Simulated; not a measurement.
# Li3TaO4 from Li2O and Ta2O5: a reaction energy

With the program's Python interface.

The cells in order, each with its output:

**Cell 1**
```python
from collections import Counter
from dataclasses import dataclass

import dft as az
import numpy as np
```

**Cell 2**
```python
@dataclass(frozen=True)
class Settings:
    functional: str = "LDA"
    ecut: int = 520
    k_spacing: float = 0.36
    smearing: str = "fixed"
```

**Cell 3**
```python
cfg = Settings()

PHASES = {
    "Li3TaO4 I4/mmm": (
        [[-2.064795, 2.064795, 4.358979], [2.064795, -2.064795, 4.358979], [2.064795, 2.064795, -4.358979]],
        [
            ("Li", [0.5, 0.5, 0.0]),
            ("Li", [0.25, 0.75, 0.5]),
            ("Li", [0.75, 0.25, 0.5]),
            ("Ta", [0.0, 0.0, 0.0]),
            ("O", [0.0, 0.5, 0.5]),
            ("O", [0.777859, 0.777859, 0.0]),
            ("O", [0.5, 0.0, 0.5]),
            ("O", [0.222141, 0.222141, 0.0]),
        ],
    ),
    "Li2O Fm-3m": (
        [[0.0, 2.305, 2.305], [2.305, 0.0, 2.305], [2.305, 2.305, 0.0]],
        [
            ("Li", [0.25, 0.25, 0.25]),
            ("Li", [0.75, 0.75, 0.75]),
            ("O", [0.0, 0.0, 0.0]),
        ],
    ),
    "Ta2O5 Pmmm": (
        [[3.677, 0.0, 0.0], [0.0, 3.897, 0.0], [0.0, 0.0, 6.217]],
        [
            ("Ta", [0.5, 0.0, 0.5]),
            ("Ta", [0.0, 0.0, 0.0]),
            ("O", [0.0, 0.0, 0.319]),
            ("O", [0.0, 0.0, 0.681]),
            ("O", [0.5, 0.5, 0.5]),
            ("O", [0.5, 0.0, 0.0]),
            ("O", [0.0, 0.5, 0.0]),
        ],
    ),
}
```

**Cell 4**
```python
def build(vectors, sites):
    crystal = az.Crystal(lattice=az.Lattice.of(vectors))
    for symbol, position in sites:
        crystal = crystal.atom(symbol, position)
    return crystal
```

**Cell 5**
```python
def compute(name, crystal):
    calc = (
        crystal.calculation()
        .functional(cfg.functional)
        .basis(cfg.ecut)
        .kpoints(spacing=cfg.k_spacing)
        .occupations(cfg.smearing)
        .stress()
    )
    return calc.run(threads=1)
```

**Cell 6**
```python
def counts(outcome):
    return Counter(site.symbol for site in outcome.lattice.sites)


def volume_per_atom(outcome):
    return abs(np.linalg.det(outcome.lattice.cell_ang)) / len(outcome.lattice.sites)
```

**Cell 7**
```python
phases = {name: build(*cell) for name, cell in PHASES.items()}
```

**Cell 8**
```python
done = {}
for name, crystal in phases.items():
    done[name] = compute(name, crystal)
    print(f"{name}: {done[name].report['energy_sigma0_ev']:.4f} eV, {len(done[name].lattice.sites)} atoms")
```
Output:
```text
Li3TaO4 I4/mmm: -12518.7544 eV, 8 atoms
Li2O Fm-3m: -961.8928 eV, 3 atoms
Ta2O5 Pmmm: -22146.6071 eV, 7 atoms
```

**Cell 9**
```python
# cells of each reactant that make one cell of the product
elements = sorted(counts(done["Li3TaO4 I4/mmm"]))
matrix = np.array([[counts(done[name])[e] for name in ("Li2O Fm-3m", "Ta2O5 Pmmm")] for e in elements], float)
x = np.linalg.lstsq(matrix, [counts(done["Li3TaO4 I4/mmm"])[e] for e in elements], rcond=None)[0]
energy = done["Li3TaO4 I4/mmm"].report["energy_sigma0_ev"] - sum(k * done[name].report["energy_sigma0_ev"] for k, name in zip(x, ("Li2O Fm-3m", "Ta2O5 Pmmm")))
n = len(done["Li3TaO4 I4/mmm"].lattice.sites)
before = sum(k * len(done[name].lattice.sites) * volume_per_atom(done[name]) for k, name in zip(x, ("Li2O Fm-3m", "Ta2O5 Pmmm"))) / n
print(f"{x[0]:.3f} cells of Li2O Fm-3m + {x[1]:.3f} cells of Ta2O5 Pmmm -> 1 cell of Li3TaO4 I4/mmm")
print(f"reaction energy {1000 * energy / n:+.1f} meV/atom ({96.4853 * energy / n:+.2f} kJ per mole of atoms)")
print(f"volume per atom {before:.3f} -> {volume_per_atom(done['Li3TaO4 I4/mmm']):.3f} A^3")
```
Output:
```text
1.500 cells of Li2O Fm-3m + 0.500 cells of Ta2O5 Pmmm -> 1 cell of Li3TaO4 I4/mmm
reaction energy -326.5 meV/atom (-31.50 kJ per mole of atoms)
volume per atom 10.160 -> 9.292 A^3
```

The reaction energy is -326.5 meV an atom, so the product lies below the reactants. The volume per atom goes from 10.160 to 9.292 Å³ (-8.5 %).

Caveats:
- Total energies depend on the potentials; only differences at equal settings carry meaning.
- Spin is left out of this run.
- Spin-orbit coupling, which matters for elements this heavy, is left out.
- The cells come from databases of deposited and of computed structures, and not all need be stable phases.
- The reactants and the product are the structures named, not necessarily the lowest of each compound, so sign and change of volume hang on that choice. A semilocal functional's error on such energies is often 0.05 to 0.1 eV an atom, and 0.1 to 0.3 eV against gases such as O2 or F2.
- Timing: 8.5 s on 1 thread of Arm Neoverse V2, with other jobs on the host, peak memory 0.45 GiB.

(Lines on the test bed's own set-up are left out of the output.)
